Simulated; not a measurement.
# MnGa: strain energy, fitted

MnGa, P4/mmm, a = 2.672 Å, c = 3.576 Å. The structure is a Materials Project entry; whether it is the stable form wasn't checked. The program: PBEsol, PAW, 420 eV, Γ-centred 16×16×12 mesh on 2 atoms, Gaussian smearing 0.10 eV; collinear spin, largest moment 2.4 μB. Series: biaxial strain in the a-b plane, c and atoms relaxed; x is the strain in per cent. y is the free energy over the unstrained cell, V0 = 12.763 Å³/atom.

| x (%) | y (meV/atom) |
| --- | --- |
| -2.0 | ? |
| -1.0 | 1.84 |
| 0.0 | 0.00 |
| 1.0 | 1.68 |
| 2.0 | 6.28 |

Fit y = c2 x² + c3 x³ to the other rows, turn c2 into a modulus, and predict the missing energy.

Least squares on the rows shown. y = 1.754 x² − 0.09171 x³. In eV per unit strain² c2 is 17.54; M is the biaxial modulus (E = M V0 ε²): 17.54 × 160.2 / (12.763) = 220 GPa. At x = -2.0 the fit asked for gives 7.75 meV/atom. The run gave 7.82 meV/atom, so the fit is 0.07 meV/atom too low, a small miss on the scale of the series. The form still works here, 33 % of the fitted range beyond its end.

Only parallel moments were tried here.

Wall times with 2 atoms in the input, where recorded: PBEsol single point, 25 s; PBEsol cell relaxation (4 runs), 80 to 98 s each. They ran on one thread (processor not recorded). Each time covers all that its run computed. The program was a development build.
